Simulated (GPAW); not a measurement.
Runs of GPAW 26.7.0 on Mg. The structure is hexagonal, space group P6_3/mmc (No. 194). Conventional cell: a = 3.209 Å, b = 3.209 Å, c = 5.210 Å, α = 90.00°, β = 90.00°, γ = 120.00°. Mg (site symmetry -6m2) has 12 Mg at 3.20 to 3.21 Å as nearest neighbours. 

```csv
task,level,potentials or basis,cell,band path,band points,optimizer,fmax,max steps,gap on the mesh (eV),pressure (GPa)
band structure,PBE,"PAW data sets generated in the run's folder for this functional, pw",as given,"GMKGALHA,LM,KH",100,-,-,-,-,(a)
relaxation of cell and atoms,r2SCAN+D3(BJ),"GPAW PAW data sets (gpaw-data 1.2.1), pw",relaxed,-,-,FIRE,0.05 eV/Å,100,none,0.1
relaxation of cell and atoms,AM05,"PAW data sets generated in the run's folder for this functional, pw",relaxed to 20 GPa,-,-,BFGS,0.01 eV/Å,100,none,20.1
band structure,r2SCAN,"GPAW PAW data sets (gpaw-data 1.2.1), pw",as given,"GMKGALHA,LM,KH",60,-,-,-,-,-0.7
```

Alike in all rows: no spin polarisation; k mesh 7 × 7 × 4; cutoff (eV) 800; smearing fermi-dirac 0.05 eV.

Task: Fill in the values left out.

Result: (a) -0.3.

Caveats: the real-space grid changes only in steps as the cell moves (some runs); the PAW data sets were made with another functional, which shifts forces and pressure a little (some runs); pairwise dispersion overbinds metals, which lowers pressure and volume (some runs).

A gap of «none» marks a metal or a gap under the smearing width.

Wall times with 2 atoms in the input: PBE band structure, 74 s; AM05 cell relaxation, 1.8 min; r2SCAN band structure, 3.4 min; r2SCAN+D3(BJ) cell relaxation, 23 min. They ran on one thread of Arm Neoverse V1. The times give a sense of scale, and aren't a controlled comparison. The hosts were shared with other jobs.
